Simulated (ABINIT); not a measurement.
Runs of ABINIT 10.8.3 (patched build) on SnAu (Yuanjiangite). It takes space group P6_3/mmc (No. 194, hexagonal). Conventional cell: a = 4.314 Å, b = 4.314 Å, c = 5.512 Å, α = 90.00°, β = 90.00°, γ = 120.00°. Around Au (site symmetry -3m) lie 2 Au at 2.76 Å and 6 Sn at 2.85 Å. Sn (site symmetry -6m2) is surrounded by 6 Au at 2.85 Å. 

```tsv
task	level	potentials or basis	k mesh	cutoff (eV)	fine-grid cutoff	mesh quality	gap on the mesh (eV)	pressure (GPa)
band structure	LDA	JTH PAW LDA v2.0 sp	7 × 7 × 5	680	1278.94 eV	not flagged	none	-0.8
single point	LDA	JTH PAW LDA v2.0	6 × 6 × 4	680	1278.94 eV	not flagged	none	(a)
single point	PBEsol	JTH PAW PBE v2.0	4 × 4 × 3	599	1197.3 eV	coarse	none	1.8
single point	LDA	JTH PAW LDA v2.0	3 × 3 × 2	680	1278.94 eV	coarse	none	-0.7
band structure	PBE	JTH PAW PBE v2.0 sp	7 × 7 × 5	544	1088.46 eV	not flagged	none	-
single point	r2SCAN	JTH PAW PBE v2.0	3 × 3 × 2	707	1306.15 eV	coarse	none	4.4
single point	PBE	JTH PAW PBE v2.0	3 × 3 × 2	599	1197.3 eV	coarse	none	(b)
band structure	PBEsol	JTH PAW PBE v2.0 sp	7 × 7 × 5	544	1088.46 eV	not flagged	none	-
```

Alike in all rows: no spin polarisation; cell as given; smearing fermi-dirac 0.05 eV.

Q: Estimate the missing entries.

A: (a) -1.3; (b) 7.3.

Caveats: some runs use coarse meshes; spin-orbit coupling is left out, which moves the levels of the heavy elements (some runs); this set keeps more shells in the core, which shifts pressures and gaps (some runs); the PAW data sets were made with another functional, which shifts forces and pressure a little (some runs).

A k mesh can miss the band edges, and the runs leave out spin-orbit coupling on Au, Sn.

A gap of «none» marks a metal or a gap under the smearing width.

The runs don't all hold the same shells in valence.

Wall times with 4 atoms in the input: PBE single point, 67 s; LDA single point (2 runs), 64 s to 4 min each; PBEsol single point, 2.6 min; r2SCAN single point, 2.7 min; PBEsol band structure, 4.2 min; PBE band structure, 4.9 min; LDA band structure, 6.9 min. They ran on one thread of Arm Neoverse V1. Launch command: `abinit run.abi > log 2>&1`. This isn't a like-for-like benchmark. The hosts were shared with other jobs.
